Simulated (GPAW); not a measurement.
Set up this calculation in GPAW 26.7.0, as an ASE script.

```yaml
Task: relaxation of cell and atoms
Functional: PBEsol
Potentials_or_basis: PAW data sets generated in the run's folder for this functional
Cutoff: 600 eV
Basis: pw
k_mesh: 7 × 7 × 7
Occupations: fermi-dirac, width 0.05 eV
Spin: no spin polarisation
Target_pressure: 30 GPa
Maxiter: 150
Optimizer: BFGS
Fmax: 0.02 eV/Å
Max_steps: 60
Target_pressure: 30 GPa
Convergence: density=1e-05 forces=0.0001
```

Al2Cu:

```xyz
3
Lattice="-2.0303 2.0303 2.8511 2.0303 -2.0303 2.8511 2.0303 2.0303 -2.8511" Properties=species:S:1:pos:R:3 pbc="T T T"
Cu    0.0000    0.0000    2.8511
Al    2.0303    0.0000    1.4255
Al    0.0000    2.0303    1.4255
```

The cell comes from a database or a generator and needn't be the stable form of this composition.

One way to write it, as run:

run.py

```python
from ase import Atoms
from ase.filters import FrechetCellFilter
from ase.io import write
from ase.optimize import BFGS
from ase.units import GPa
from gpaw import GPAW, PW, setup_paths

setup_paths.insert(0, '.')

atoms = Atoms(['Cu', 'Al', 'Al'],
              cell=[[-2.0303375, 2.0303375, 2.851094],
                    [2.0303375, -2.0303375, 2.851094],
                    [2.0303375, 2.0303375, -2.851094]],
              scaled_positions=[[0.5, 0.5, 0.0],
                                [0.25, 0.75, 0.5],
                                [0.75, 0.25, 0.5]],
              pbc=True)

calc = GPAW(mode=PW(600),
            xc='PBEsol',
            kpts={'size': (7, 7, 7), 'gamma': True},
            occupations={'name': 'fermi-dirac', 'width': 0.05},
            nbands=20,
            convergence={'density': 1e-05, 'forces': 0.0001},
            maxiter=150,
            txt='gpaw.txt')
atoms.calc = calc
opt = BFGS(FrechetCellFilter(atoms, scalar_pressure=30 * GPa), trajectory='relax.traj', logfile='-')
done = opt.run(fmax=0.02, steps=60)
calc.write('gs.gpw')
write('result.traj', atoms)
print('Converged:', done)
print('Cell:', atoms.cell.cellpar().round(4))
print('Volume:', round(atoms.get_volume(), 4))
print(atoms.get_scaled_positions().round(5))
```

Potentials or basis: PAW data sets generated in the run's folder for this functional, pw.

The run is started by

```sh
$ gpaw-setup -f PBEsol Al Cu
$ OMP_NUM_THREADS=1 python run.py
```

It gave:

```
Relaxed volume                                         : 12.99 Å³/atom
Relaxed cell                                           : a = 3.806 Å, b = 3.806 Å, c = 3.806 Å, α = 119.99°, β = 119.99°, γ = 90.01°
Space group after relaxing (to 0.05 Å)                 : Fm-3m (No. 225)
Energy change on relaxing (the enthalpy is what falls) : +217.8 meV/atom
Ionic steps                                            : 8
Pressure after relaxing                                : 30.1 GPa
Band gap on the k mesh                                 : none (metal or under the smearing width)
```

Caveat: with this Cu data set, volumes or pressures lay over 1.5 % or 2 GPa off other programs in two to four cells of ten; the real-space grid changes only in steps as the cell moves; the volume moved by over 15 % at a fixed basis, so the end points are rough.

Run time: 3.2 min on 1 thread of Arm Neoverse V1, with other jobs on the host, peak memory 0.28 GiB.
